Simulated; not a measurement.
**MnSe: the effect of Hubbard term**

MnSe:

```xyz
2
Lattice="0.0000 2.9100 2.9100 2.9100 0.0000 2.9100 2.9100 2.9100 0.0000" Properties=species:S:1:pos:R:3 pbc="T T T"
Se    4.3650    4.3650    4.3650
Mn    0.0000    0.0000    0.0000
```

Alike in all runs:

| Item | Value |
| --- | --- |
| Program | unnamed code |
| Task | density of states |
| Functional | PBEsol |
| Potentials or basis | all-electron LAPW, scalar-relativistic |
| Cutoff | 285 eV (chosen from the basis error) |
| Basis error allowed | 0.001 eV/atom |
| k mesh | 8 × 8 × 8 |
| Occupations | fermi-dirac, width 0.05 eV |
| Spin | collinear spin, ferromagnetic start |
| Starting moments | [0.0, 4.0] μB |

```tsv
Hubbard term	gap on the mesh (eV)	pressure (GPa)
none	?	?
Mn d U = 2 eV	0.46	2.3
Mn d U = 4 eV	0.71	3.8
Mn d U = 6 eV	0.84	5.1
Mn d U = 8 eV	0.94	6.2
```

What does the run with Hubbard term none give?

gap on the mesh none; pressure -0.3 GPa.

Worked out: A straight line through the other rows of the pressure, of slope 0.65 GPa per eV, extrapolates to 1.1 GPa, against the run's -0.3.

Caveats: a cell with one magnetic atom can't hold antiferromagnetic order, which such compounds often take; the magnetic state may not be the lowest (some runs); U is the effective U less J, on atomic orbitals that reach past the spheres (some runs); semilocal functionals often make such compounds metallic where correlation or magnetic order opens a gap, which also shifts bond lengths (some runs).

A k mesh can miss the band edges.

A gap of «none» marks a metal or a gap under the smearing width.

Cost: 5 timed runs behind this (inputs of 2 atoms) needed 18 to 20 s of wall time each (median 20 s), on 2 threads of Arm Neoverse V2. Launch command: `dft run input.yaml --threads 2 --pin off --max-ram 6144MiB --backend cpu --events-out ev --progress --plain --runs-dir out`. The hosts were shared, and the program was a development build.
